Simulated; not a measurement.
SiO2:

```
CELL_PARAMETERS angstrom
5.06907 0.00000 0.00000
-2.53454 4.38995 0.00000
0.00000 0.00000 8.55849
ATOMIC_POSITIONS crystal
Si 0.33333 0.66667 0.43713
Si 0.33333 0.66667 0.06287
Si 0.66667 0.33333 0.56287
Si 0.66667 0.33333 0.93713
O 0.42126 0.00000 0.00000
O 0.33333 0.66667 0.25000
O 0.66667 0.33333 0.75000
O 0.00000 0.57874 0.50000
O 0.57874 0.57874 0.00000
O 0.57874 0.00000 0.50000
O 0.42126 0.42126 0.50000
O 0.00000 0.42126 0.00000
```

The cell comes from a database or a generator and needn't be the stable form of this composition.

Base run:

| Item | Value |
| --- | --- |
| Program | unnamed code |
| Functional | PBEsol |
| Potentials or basis | built-in PAW |
| Cutoff | 420 eV (not typed: the program's choice for these potentials) |
| k mesh | 6 × 6 × 3 |
| Occupations | fermi-dirac, width 0.05 eV |
| Spin | no spin polarisation |

Its results: band gap on the k mesh 5.63 eV, indirect (least direct gap 5.64 eV); pressure 2.0 GPa; largest force 0.144 eV/Å.

Problem. The run is repeated on the same cell with these changes: functional from PBEsol to r2SCAN; cutoff from 420 eV (not typed: the program's choice for these potentials) to 500 eV (not typed: the program's choice for these potentials). What comes out?

Solution. Band gap on the k mesh 6.20 eV, indirect (least direct gap 6.22 eV); pressure 0.1 GPa; largest force 0.031 eV/Å.

r2SCAN gives the wider gap, since meta-GGAs in the generalised Kohn-Sham scheme recover part of the derivative discontinuity.

Caveats: the PAW data sets come from PBE, with cores solved anew for the run's functional, which leaves a small shift of forces and pressure.

A k mesh can miss the band edges.

Wall time of the runs with 12 atoms in the input: PBEsol band structure, 41 s; r2SCAN band structure, 44 s. They ran on 4 threads of Intel Xeon at 2.5 GHz (Skylake/Cascade Lake). Launch command: `dft run input.yaml --threads 4 --pin off --max-ram 11264MiB --backend cpu --events-out ev --progress --plain --runs-dir out`. This isn't a like-for-like benchmark. The hosts were shared, and the program was a development build.
